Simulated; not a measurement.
RbNO$_{3}$ under strains and displacements

Level of theory: DFT r2SCAN, scalar-relativistic, plane waves, PAW.

Cutoff 500 eV; k points 6×6×6 on the computed 5-atom cell (Γ-centred); Gaussian smearing, width 0.02 eV; no spin polarisation.

Reference cell:

```
CELL_PARAMETERS angstrom
2.81972 1.62797 3.46027
-2.81972 1.62797 3.46027
0.00000 -3.25594 3.46027
ATOMIC_POSITIONS crystal
Rb 0.50509 0.50508 0.50509
N 0.96626 0.96626 0.96626
O 0.09510 0.70556 0.09510
O 0.70556 0.09510 0.09510
O 0.09510 0.09510 0.70556
```

Each variant moves atoms of this cell by the vectors given, if any (Å), and then applies a symmetric strain (tensor components, Cartesian axes). The reference cell isn't relaxed at this level. Energies are per atom at zero smearing, counted from the reference cell. Pressure is positive in compression.

1. strain (xx yy zz yz xz xy, %) 2.10 2.68 -0.61 0.30 -0.52 0.50; moves: Rb1 (0.004, -0.002, 0.015); N2 (0.003, -0.002, -0.030); O3 (0.003, -0.002, -0.030); O4 (0.008, 0.026, 0.022); O5 (-0.018, -0.020, 0.022)
2. strain (xx yy zz yz xz xy, %) -1.93 -1.93 -0.43 0.00 0.00 0.00; moves: Rb1 (0.000, 0.000, -0.154); N2 (0.000, 0.000, -0.138); O3 (0.246, -0.142, 0.097); O4 (-0.246, -0.142, 0.097); O5 (0.000, 0.284, 0.097)
3. no strain; moves: Rb1 (0.375, 0.000, 0.000)
4. strain (xx yy zz yz xz xy, %) 0.34 1.60 -2.03 0.25 0.43 -1.09; moves: Rb1 (-0.013, -0.008, -0.021); N2 (0.036, 0.021, 0.010); O3 (-0.010, -0.015, -0.011); O4 (0.005, 0.003, 0.033); O5 (-0.018, -0.001, -0.011)
5. strain (xx yy zz yz xz xy, %) 0.07 -0.30 -0.85 -1.03 -1.34 2.00; moves: Rb1 (-0.008, 0.022, 0.011); N2 (0.013, -0.002, -0.002); O3 (-0.013, 0.020, 0.025); O4 (-0.019, -0.022, -0.018); O5 (0.027, -0.018, -0.016)
6. strain (xx yy zz yz xz xy, %) 2.54 2.54 1.04 0.00 0.00 0.00; moves: Rb1 (0.000, 0.000, -0.233); N2 (0.000, 0.000, 0.003); O3 (-0.101, 0.058, 0.077); O4 (0.101, 0.058, 0.077); O5 (0.000, -0.116, 0.077)

The reference cell has pressure -2.51 GPa, largest force 0.890 eV/Å and gap 3.57 eV.

```tsv
result	ΔE (meV/atom)	P (GPa)	largest force (eV/Å)	gap on mesh (eV)
A	991.0	-15.97	7.78	1.30
B	21.3	-1.74	1.00	3.60
C	32.1	-0.94	2.62	3.63
D	159.1	10.76	6.41	3.94
E	25.0	-3.69	2.42	3.44
F	24.1	-5.09	2.17	3.45
```

(1) Which variant gave which result?

## Answers

(1) A is 2, B is 3, C is 5, D is 6, E is 4, F is 1.

Cost: 7 runs of about 4.6 core-minutes in all, on Arm Neoverse V2 (shared hosts).